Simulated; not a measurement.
# LaTe (Fm-3m): further runs, part 2 of 2

## 4. Band structure, LDA+U

File input.yaml:

```yaml
crystal:
  lattice:
    - [0.0, 3.218, 3.218]
    - [3.218, 0.0, 3.218]
    - [3.218, 3.218, 0.0]
  atoms:
    - { symbol: La, position: [0.0, 0.0, 0.0] }
    - { symbol: Te, position: [0.5, 0.5, 0.5] }
hamiltonian:
  xc: lda
  pseudopotentials: { kind: paw }
  hubbard: { sites: [{ species: La, l: f, u_eff: 8.0 }] }
kpoints:
  mp_grid: { grid: [7, 7, 7] }
  band_path:
    path:
      - [[0.0, 0.0, 0.0], [0.5, 0.0, 0.5], [0.5, 0.25, 0.75], [0.375, 0.375, 0.75], [0.0, 0.0, 0.0], [0.5, 0.5, 0.5], [0.625, 0.25, 0.625], [0.5, 0.25, 0.75], [0.5, 0.5, 0.5], [0.375, 0.375, 0.75]]
      - [[0.625, 0.25, 0.625], [0.5, 0.0, 0.5]]
    npoints: 14
scf:
  occupations: { method: fermi_dirac, width: 0.05 }
  n_extra_bands: 6
output:
  forces: true
  stress: true
  eigenvalues: true
  fatbands: false
  write_density: true
  write_potential: true
  elf: true
  volumetric_format: npy
```

Launch:

```sh
$ dft run input.yaml --threads 2 --pin off --max-ram 5632MiB --backend cpu --events-out ev --progress --plain --runs-dir out
```

Wall time 3.9 s (2 threads of Arm Neoverse V2, shared host); peak memory 0.45 GiB.

It converged, with:

```
Free energy            : -12906.0974 eV
Pressure               : -1.3 GPa
Band gap on the k mesh : none (metal or under the smearing width)
```

Levels at the corners of the path, in eV from the Fermi level:
```
point  band 11  band 12  band 13  band 14  band 15  band 16  band 17  band 18
    Γ    -2.23    -2.23    -2.23    -0.32    -0.32    -0.32     0.33     0.33
    X    -3.85    -2.77    -2.77    -1.87     1.32     2.67     2.71     2.71
    W    -4.18    -3.70    -3.70     0.66     0.66     2.16     2.55     2.72
    K    -4.15    -3.82    -3.49    -0.48     2.10     2.26     2.61     2.90
    Γ    -2.23    -2.23    -2.23    -0.32    -0.32    -0.32     0.33     0.33
    L    -5.46    -4.10    -4.10     1.81     1.81     2.00     2.04     3.95
    U    -4.15    -3.82    -3.49    -0.48     2.10     2.26     2.61     2.90
    W    -4.18    -3.70    -3.70     0.66     0.66     2.16     2.55     2.72
    L    -5.46    -4.10    -4.10     1.81     1.81     2.00     2.04     3.95
    K    -4.15    -3.82    -3.49    -0.48     2.10     2.26     2.61     2.90
    U    -4.15    -3.82    -3.49    -0.48     2.10     2.26     2.61     2.90
    X    -3.85    -2.77    -2.77    -1.87     1.32     2.67     2.71     2.71
```

Eigenvalues of the final occupation matrices:
| site | spin | trace | eigenvalues |
| --- | --- | --- | --- |
| site 1 | 1 | 0.03 | 0.00 0.00 0.00 0.00 0.01 0.01 0.01 |

Caveat: the magnetic or orbital state may not be the lowest; spin-orbit coupling is left out, which moves the levels of the heavy elements; U without spin polarisation on a metal has little footing; the PAW data sets come from PBE, with cores solved anew for the run's functional, which leaves a small shift of forces and pressure; the U is typed as a test and isn't derived for this compound.

## 5. Band structure, PBEsol

Changes to input.yaml since step 4:

```diff
@@ -9,5 +9,4 @@
 hamiltonian:
-  xc: lda
+  xc: pbesol
   pseudopotentials: { kind: paw }
-  hubbard: { sites: [{ species: La, l: f, u_eff: 8.0 }] }
 kpoints:
@@ -26,3 +25,3 @@
   eigenvalues: true
-  fatbands: false
+  fatbands: true
   write_density: true
```

Launch:

```sh
$ dft run input.yaml --threads 2 --pin off --max-ram 5632MiB --backend cpu --events-out ev --progress --plain --runs-dir out
```

Wall time 4 s (2 threads of Arm Neoverse V2, shared host); peak memory 0.38 GiB.

It converged, with:

* Free energy: -13065.9882 eV
* Pressure: -1.2 GPa
* Band gap on the k mesh: none (metal or under the smearing width)

Levels at the corners of the path, in eV from the Fermi level:
| point | band 12 | band 13 | band 14 | band 15 | band 16 | band 17 |
| --- | --- | --- | --- | --- | --- | --- |
| Γ | -2.35 | -2.35 | -0.07 | -0.07 | -0.07 | 0.60 |
| X | -2.76 | -2.76 | -1.67 | 1.18 | 1.18 | 1.26 |
| W | -3.55 | -3.55 | 0.40 | 0.40 | 1.22 | 1.22 |
| K | -3.66 | -3.38 | -0.46 | 1.06 | 1.11 | 1.22 |
| Γ | -2.35 | -2.35 | -0.07 | -0.07 | -0.07 | 0.60 |
| L | -3.94 | -3.94 | 0.72 | 1.08 | 1.08 | 1.30 |
| U | -3.66 | -3.38 | -0.46 | 1.06 | 1.11 | 1.22 |
| W | -3.55 | -3.55 | 0.40 | 0.40 | 1.22 | 1.22 |
| L | -3.94 | -3.94 | 0.72 | 1.08 | 1.08 | 1.30 |
| K | -3.66 | -3.38 | -0.46 | 1.06 | 1.11 | 1.22 |
| U | -3.66 | -3.38 | -0.46 | 1.06 | 1.11 | 1.22 |
| X | -2.76 | -2.76 | -1.67 | 1.18 | 1.18 | 1.26 |

Caveat: spin-orbit coupling is left out, which moves the levels of the heavy elements; the PAW data sets come from PBE, with cores solved anew for the run's functional, which leaves a small shift of forces and pressure.

## 6. Band structure, PBEsol, spin-orbit coupling, no magnetisation

Changes to input.yaml since step 5:

```diff
@@ -10,3 +10,6 @@
   xc: pbesol
-  pseudopotentials: { kind: paw }
+  pseudopotentials: { kind: paw_fr }
+magnetization:
+  noncollinear: true
+  spin_orbit: true
 kpoints:
@@ -25,6 +28,2 @@
   eigenvalues: true
-  fatbands: true
-  write_density: true
-  write_potential: true
-  elf: true
-  volumetric_format: npy
+  fatbands: false
```

Potentials or basis: built-in PAW.

Launch:

```sh
$ dft run input.yaml --threads 2 --pin off --max-ram 5632MiB --backend cpu --events-out ev --progress --plain --runs-dir out
```

Log:

```text
Warning: RAYON_NUM_THREADS=2 ignored (pool sized by the plan → 2); use --threads N
scf.n_extra_bands = 6 over 27 filled bands (N_el = 27.0): the run solves 33 bands
Engine: dft, aarch64-unknown-linux-gnu
Pseudopotentials: kind: paw_fr
Pseudopotential: La, paw_fr, valence charge 11, recommended cutoff 420 eV (normal), La.paw#standard-fr
[... 66 lines left out ...]
--- Stress (GPa, compression-positive) ---
       -1.221715       0.000000      -0.000000
       -0.000000      -1.221715      -0.000000
        0.000000       0.000000      -1.221715
  P = ⅓ Tr σ = -1.2217 GPa (-12.217 kbar)
--- Band table (eV; the first three rows and the last of 20) ---
  k-point 0: bands = ["-26.7916", "-26.7916", "-26.7916", "-26.7916", "-25.3299", "-25.3299", "-25.3299", "-25.3299", "-25.3157", "-25.3157", "-21.9800", "-21.9800", "-7.3714", "-7.3714", "-4.9156", "-4.9156", "-4.9156", "-4.9156", "-0.9259", "-0.9259", "8.5006", "8.5006", "9.3711", "9.3711", "9.3711", "9.3711", "11.3429", "11.3429", "11.3429", "11.3429", "11.4361", "11.4361", "12.0549"]
  k-point 1: bands = ["-26.7916", "-26.7916", "-26.7915", "-26.7915", "-25.3300", "-25.3300", "-25.3299", "-25.3299", "-25.3156", "-25.3156", "-21.9757", "-21.9757", "-7.3940", "-7.3940", "-5.0027", "-5.0027", "-4.9182", "-4.9182", "-0.7167", "-0.7167", "7.9801", "7.9801", "8.6590", "8.6590", "8.8718", "8.8718", "11.4054", "11.4054", "11.5985", "11.5985", "11.6439", "11.6439", "12.4410"]
  k-point 2: bands = ["-26.7916", "-26.7916", "-26.7914", "-26.7914", "-25.3301", "-25.3301", "-25.3297", "-25.3297", "-25.3154", "-25.3154", "-21.9661", "-21.9661", "-7.4467", "-7.4467", "-5.1723", "-5.1723", "-4.9239", "-4.9239", "-0.2466", "-0.2466", "6.9372", "6.9372", "7.8215", "7.8215", "8.1513", "8.1513", "11.6226", "11.6226", "12.1351", "12.1351", "12.1631", "12.1631", "12.6783"]
  k-point 19: bands = ["-26.7918", "-26.7918", "-26.7914", "-26.7914", "-25.3313", "-25.3313", "-25.3297", "-25.3297", "-25.3151", "-25.3151", "-21.9466", "-21.9466", "-7.5029", "-7.5029", "-5.1968", "-5.1968", "-5.0918", "-5.0918", "-0.2524", "-0.2524", "7.1512", "7.1512", "7.8266", "7.8266", "8.0046", "8.0046", "11.5648", "11.5648", "12.1460", "12.1460", "12.5595", "12.5595", "12.7355"]
```

bands.tsv:

```text
[... 163 lines left out ...]
```

It took 28 s on 2 threads of Arm Neoverse V2, shared host; peak memory 0.63 GiB.

What came out:

| Property | Result |
| --- | --- |
| Free energy | -13073.8472 eV |
| Pressure | -1.2 GPa |
| Band gap on the k mesh | none (metal or under the smearing width) |

Levels at the corners of the path, in eV from the Fermi level:
| point | band 24 | band 25 | band 26 | band 27 | band 28 | band 29 | band 30 | band 31 | band 32 | band 33 |
| --- | --- | --- | --- | --- | --- | --- | --- | --- | --- | --- |
| Γ | -2.08 | -2.08 | -2.08 | -0.11 | -0.11 | -0.11 | -0.11 | -0.01 | -0.01 | 0.61 |
| X | -3.06 | -2.46 | -2.46 | -1.68 | -1.68 | 1.11 | 1.11 | 1.13 | 1.13 | 1.37 |
| W | -3.53 | -3.49 | -3.49 | 0.37 | 0.37 | 0.43 | 0.43 | 1.13 | 1.13 | 1.29 |
| K | -3.66 | -3.30 | -3.30 | -0.45 | -0.45 | 1.03 | 1.03 | 1.07 | 1.07 | 1.30 |
| Γ | -2.08 | -2.08 | -2.08 | -0.11 | -0.11 | -0.11 | -0.11 | -0.01 | -0.01 | 0.61 |
| L | -4.11 | -3.77 | -3.77 | 0.72 | 0.72 | 1.04 | 1.04 | 1.07 | 1.07 | 1.34 |
| U | -3.66 | -3.30 | -3.30 | -0.45 | -0.45 | 1.03 | 1.03 | 1.07 | 1.07 | 1.30 |
| W | -3.53 | -3.49 | -3.49 | 0.37 | 0.37 | 0.43 | 0.43 | 1.13 | 1.13 | 1.29 |
| L | -4.11 | -3.77 | -3.77 | 0.72 | 0.72 | 1.04 | 1.04 | 1.07 | 1.07 | 1.34 |
| K | -3.66 | -3.30 | -3.30 | -0.45 | -0.45 | 1.03 | 1.03 | 1.07 | 1.07 | 1.30 |
| U | -3.66 | -3.30 | -3.30 | -0.45 | -0.45 | 1.03 | 1.03 | 1.07 | 1.07 | 1.30 |
| X | -3.06 | -2.46 | -2.46 | -1.68 | -1.68 | 1.11 | 1.11 | 1.13 | 1.13 | 1.37 |

Caveat: the PAW data sets come from PBE, with cores solved anew for the run's functional, which leaves a small shift of forces and pressure.

## 7. Summary

| level | spin | U | hubbard projectors | double counting | gap on the mesh (eV) | pressure (GPa) |
| --- | --- | --- | --- | --- | --- | --- |
| LDA+U | off | La f U = 5 eV | ortho-atomic (the default) | fll (the default) | none | -1.8 |
| LDA+U | off | La f U = 6 eV | ortho-atomic (the default) | fll (the default) | none | -1.6 |
| LDA+U | off | La f U = 8 eV | ortho-atomic (the default) | fll (the default) | none | -1.3 |
| PBEsol | off | - | - | - | none | -1.2 |
| PBEsol | SOC, no magnetisation | - | - | - | none | -1.2 |

Alike in all rows: task band structure; potentials or basis built-in PAW; cell as given; k mesh 7 × 7 × 7; cutoff (eV) 420; smearing fermi-dirac 0.05 eV.

Every run on the cell as given and a fine mesh finds a metal. The pressure there spans -1.8 GPa (LDA+U) to -1.2 GPa (PBEsol); a positive pressure means that this level wants a larger cell, a negative one a smaller.

Caveats: the PAW data sets come from PBE, with cores solved anew for the run's functional, which leaves a small shift of forces and pressure; spin-orbit coupling is left out, which moves the levels of the heavy elements (some runs); the magnetic or orbital state may not be the lowest (some runs); U without spin polarisation on a metal has little footing (some runs); the U is typed as a test and isn't derived for this compound (some runs).

Total energies depend on the potentials used, so only differences within one code and one set of settings carry meaning.
